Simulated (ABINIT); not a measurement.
Runs of ABINIT 10.8.3 (patched build) on Ti2C. The structure is trigonal, space group R-3m (No. 166). The conventional cell has a = 3.081 Å, b = 3.081 Å, c = 14.441 Å, α = 90.00°, β = 90.00°, γ = 120.00°. Ti (site symmetry 3m) is surrounded by 3 C at 2.11 Å. C (site symmetry -3m) has 6 Ti at 2.11 Å as nearest neighbours. The cell comes from a database or a generator and needn't be the stable form of this composition.

| task | level | potentials or basis | cell | cutoff (eV) | cell freedom (optcell) | optimiser (ionmov) | cutoff smearing ecutsm (Ha) | force stop (Ha/bohr) | gap on the mesh (eV) | pressure (GPa) | relaxed volume (Å³/atom) |
| --- | --- | --- | --- | --- | --- | --- | --- | --- | --- | --- | --- |
| single point | PBEsol | PseudoDojo NC SR PBEsol v0.4.1 standard | cell relaxed | 1143 | - | - | - | - | none | 0.0 | - |
| relaxation of cell and atoms | LDA | PseudoDojo NC SR LDA v0.4.1 standard | relaxed | 1143 | 2 | 2 | 0.5 | 2e-05 | none | 0.0 | (a) |
| single point | RPBE | SPMS NC PBE v1.0 | as given | 816 | - | - | - | - | none | - | - |
| relaxation of cell and atoms | PBEsol | PseudoDojo NC SR PBEsol v0.4.1 standard | relaxed | 1143 | 2 | 2 | 0.5 | 2e-05 | none | 0.0 | 12.84 |
| single point | LDA | PseudoDojo NC SR LDA v0.4.1 standard | cell relaxed | 1143 | - | - | - | - | none | 0.0 | - |

Alike in all rows: no spin polarisation; k mesh 8 × 8 × 8; smearing fermi-dirac 0.05 eV.

Estimate the missing entries.

(a) 12.49.

Caveats: the potentials were made for another functional, which shifts forces and pressure (some runs).

A gap of «none» marks a metal or a gap under the smearing width.

Wall time of the runs with 3 atoms in the input: LDA single point, 1.7 min on 4 MPI ranks; PBEsol single point, 2.1 min on 4 MPI ranks; RPBE single point, 5.4 min on one thread; LDA cell relaxation, 12 min on 4 MPI ranks; PBEsol cell relaxation, 15 min on 4 MPI ranks. They ran on AMD EPYC 7R43 (Zen 3) or Intel Xeon 6975P-C (Granite Rapids). Launch command of the longest: `mpirun --bind-to none -np 4 abinit run.abi > log 2>&1`. Each time covers all that its run computed. The hosts were shared with other jobs, which can slow a run.
